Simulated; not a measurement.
The system is RuN.

```
Ru N
1.0
     0.00000    2.28214    2.28214
     2.28214    0.00000    2.28214
     2.28214    2.28214    0.00000
Ru N
1 1
Direct
  0.00000 0.00000 0.00000
  0.25000 0.25000 0.25000
```

The cell comes from a database or a generator and needn't be the stable form of this composition.

```yaml
Program: an electronic-structure code
Task: relaxation of cell and atoms
Functional: PBEsol0
Potentials_or_basis: built-in PAW
Cutoff: "420 eV (not typed: the program's choice for these potentials)"
k_mesh: 5 × 5 × 5
Occupations: fermi-dirac, width 0.05 eV
Spin: no spin polarisation
```

At the start: volume 11.89 Å³/atom.

Question: How do energy, volume and symmetry change on relaxing?

Answer: It ends after 6 steps and the volume is 11.13 Å³/atom (-6.4 %); space group F-43m (No. 216, to 0.05 Å).

The path:
| step | energy change (eV) | largest force (eV/Å) | volume (Å³) |
| --- | --- | --- | --- |
| 1 | 0.0000 | 0.0000 | 23.77 |
| 2 | -0.0935 | 0.0000 | 22.29 |
| 3 | -0.0935 | 0.0000 | 22.27 |
| 4 | -0.0907 | 0.0000 | 22.27 |
| 5 | -0.0907 | 0.0000 | 22.26 |
| 6 | -0.0907 | 0.0000 | 22.26 |

Final structure:
```yaml
crystal:
  lattice:
    - [0.00000, 2.23266, 2.23266]
    - [2.23266, 0.00000, 2.23266]
    - [2.23266, 2.23266, 0.00000]
  atoms:
    - { symbol: Ru, position: [0.00000, 0.00000, 0.00000] }
    - { symbol: N, position: [0.25000, 0.25000, 0.25000] }
```

Caveat: the k mesh is coarse (spacing up to 0.48 Å⁻¹), so the values aren't converged, least of all with exact exchange; the plane-wave basis is chosen anew once the cell has moved, so the energies of steps on either side of that aren't comparable; the pressure holds a Pulay correction of +0.4 GPa for the finite cutoff; the PAW data sets come from PBE, with cores solved anew for the run's functional, which leaves a small shift of forces and pressure.

Time and hardware: the PBEsol0 cell relaxation behind this (2 atoms in its input) took 72 s (wall time) on 2 threads of Intel Xeon Platinum 8259CL (Skylake/Cascade Lake), with a peak memory of 0.71 GiB. The command was `dft run input.yaml --threads 2 --pin off --max-ram 5632MiB --backend cpu --events-out ev --progress --plain --runs-dir out`. The host was shared with other jobs. The program was a development build.
